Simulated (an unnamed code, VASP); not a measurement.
**Fe3Ge in VASP and in the unnamed code**

File INCAR:

```
PREC = Accurate
ENCUT = 520
EDIFF = 1E-6
ISMEAR = -1
SIGMA = 0.05
LREAL = F
LASPH = T
NELM = 150
ALGO = Normal
ISIF = 2
LWAVE = F
LCHARG = F
ISPIN = 2
MAGMOM = 0 3 3 3
LORBIT = 11
LMAXMIX = 4
GGA = PS
NBANDS = 31
```

Contents of KPOINTS:

```
Automatic mesh
0
Gamma
  8 8 8
```

POSCAR

```
Fe3Ge
1.0
    0.0000000000      2.8562856173      2.8562856173
    2.8562856173      0.0000000000      2.8562856173
    2.8562856173      2.8562856173      0.0000000000
Ge Fe
1 3
Direct
    0.0000000000      0.0000000000      0.0000000000
    0.7500000000      0.7500000000      0.7500000000
    0.2500000000      0.2500000000      0.2500000000
    0.5000000000      0.5000000000      0.5000000000
```

input.yaml

```yaml
crystal:
  lattice:
    - [0.0, 2.8562856173, 2.8562856173]
    - [2.8562856173, 0.0, 2.8562856173]
    - [2.8562856173, 2.8562856173, 0.0]
  atoms:
    - { symbol: Ge, position: [0.0, 0.0, 0.0] }
    - { symbol: Fe, position: [0.75, 0.75, 0.75], spin: 3.0 }
    - { symbol: Fe, position: [0.25, 0.25, 0.25], spin: 3.0 }
    - { symbol: Fe, position: [0.5, 0.5, 0.5], spin: 3.0 }
kpoints:
  mp_grid: { grid: [8, 8, 8] }
scf:
  occupations: { method: fermi_dirac, width: 0.05 }
hamiltonian:
  xc: pbesol
  pseudopotentials: { kind: all_electron, lapw: { basis_error: 0.001 } }
magnetization:
  spin_polarized: true
output:
  forces: true
  stress: true
  eigenvalues: true
```

Change from the starting cell: volume scaled by 0.98.

Alike in both runs: task single point; functional PBEsol; k mesh 8 × 8 × 8; occupations fermi-dirac, width 0.05 eV; collinear spin.

```csv
,VASP,unnamed code
version,VASP 6.6.1,unnamed code
potentials or method,"VASP PAW PBE potentials, release 64 (Ge_d, Fe)","all-electron LAPW, scalar-relativistic"
plane-wave cutoff (eV),520,see its input
```

VASP gave:

```
gap on the k mesh at the Fermi level (eV)                     : none
pressure (GPa)                                                : -8.2
net moment per atom (μB)                                      : 1.32
size of the moment on the site where the two differ most (μB) : 2.54
```

Problem. What did the unnamed code give for the same quantities?

Solution. gap on the k mesh at the Fermi level (eV): none; pressure (GPa): -8.6; net moment per atom (μB): 1.32; size of the moment on the site where the two differ most (μB): 2.58.

Site moments also hang on the region over which each program counts them. A gap of «none» marks a metal or a gap that the smearing closes. The unnamed code ran all-electron here, so the differences hold the error of VASP's frozen core and of both bases.

Caveats: the PAW data sets were made with another functional, which shifts forces and pressure a little (VASP).

Run times:

- unnamed code: 20 s of wall time on 4 threads of an Arm Neoverse V1, started by `dft run input.yaml --threads 4 --pin off --max-ram 12288MiB --backend cpu --events-out ev --progress --plain --runs-dir out`.

Each time is that of a single run on a shared host, so it is rough. A run may also have computed things that aren't shown. The unnamed code was a development build.
